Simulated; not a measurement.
## CrAgO2: the effect of functional

The system is CrAgO2.

```
Ag Cr O
1.0
     1.51214    0.87303    6.25119
    -1.51214    0.87303    6.25119
     0.00000   -1.74607    6.25119
Ag Cr O
1 1 2
Direct
  0.00000 0.00000 0.00000
  0.50000 0.50000 0.50000
  0.88810 0.88810 0.88810
  0.11190 0.11190 0.11190
```

The cell isn't the ideal one: volume scaled by 1.04.

Alike in all runs:

| Property | Result |
| --- | --- |
| Program | unnamed code |
| Task | single point |
| Potentials or basis | all-electron LAPW, scalar-relativistic |
| Basis error allowed | 0.002 eV/atom |
| k mesh | 10 × 10 × 10 |
| Occupations | fermi-dirac, width 0.05 eV |
| Spin | collinear spin, ferromagnetic start |
| Starting moments | [0.0, 3.0, 0.0, 0.0] μB |

Problem. One run gave: gap on the mesh 1.45 eV; pressure -6.3 GPa; largest force 0.72 eV/Å. Which functional did it use?
A. PBEsol
B. LDA
C. r2SCAN

Solution. C.

```csv
functional,cutoff,gap on the mesh (eV),pressure (GPa),largest force (eV/Å)
LDA,362 eV (chosen from the basis error),0.34,-15.1,0.90
PBEsol,363 eV (chosen from the basis error),0.50,-9.3,0.81
r2SCAN,363 eV (chosen from the basis error),1.45,-6.3,0.72
```

Caveats: a cell with one magnetic atom can't hold antiferromagnetic order, which such compounds often take.

A k mesh can miss the band edges.

Wall-clock times with 4 atoms in the input: LDA single point, 55 s; PBEsol single point, 61 s; r2SCAN single point, 79 s. They ran on 4 threads of Intel Xeon at 2.7 GHz. Launch command: `dft run input.yaml --threads 4 --pin off --max-ram 12288MiB --backend cpu --events-out ev --progress --plain --runs-dir out`. This isn't a like-for-like benchmark. The hosts were shared with other jobs. The program was a development build.
